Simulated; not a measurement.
## KGe: what symmetry allows forces and stress to be

```xyz
2
Lattice="-0.1364 3.5281 3.3918 3.2554 0.0000 3.2554 3.3918 3.5281 -0.1364" Properties=species:S:1:pos:R:3 pbc="T T T"
K    -0.1097    0.0000    0.1097
Ge    3.3651    3.5281    3.1456
```

Method: DFT PBE, scalar-relativistic, plane waves, PAW.

Plane waves to 420 eV, a k mesh through Γ of 10×10×10 on the computed 2-atom cell and Gaussian smearing (0.10 eV); no spin polarisation.

This distorted cell has space group Imm2, with 4 operations.

Question: Without a calculation: in which directions can each atom feel a force?

Answer: A force must be left unchanged by every operation that keeps its atom in place, so it lies in the space that those operations leave fixed. Atoms that the group maps onto each other feel forces of one size.
| atom | site symmetry | operations at the site | equivalent to atom | allowed force (Cartesian) |
| --- | --- | --- | --- | --- |
| K1 | mm2 | 4 | 1 | along (0.71, 0.00, -0.71) |
| Ge2 | mm2 | 4 | 2 | along (0.71, 0.00, -0.71) |

That leaves 2 independent force components of 6, tied by 1 condition that the forces sum to zero, so 1 remains. A relaxation in this cell that keeps the symmetry moves the atoms in these directions alone.

Question: And the stress tensor?

Answer: It must be invariant under the point group, which leaves 3 independent components: yz, xy vanish; xx = zz.

Question: Do the computed values obey this?

Answer: Yes. Forces (eV/Å):
```
K1   0.371  0.000 -0.371
Ge2 -0.371  0.000  0.371
```

Stress (GPa, compression positive, xx yy zz yz xz xy): 0.68 -1.31 0.68 0.00 -0.33 0.00. The program imposes the same operations on density, forces and stress, so this confirms the analysis and is no independent test of the calculation.

The PBE single point behind this (2 atoms in its input) took 33 s of wall time on one thread (processor not recorded). The command was `dft run input.yaml --threads 1 --pin off --max-ram 1331MiB --backend cpu --events-out ev --progress --plain --runs-dir out`. The program was a development build.
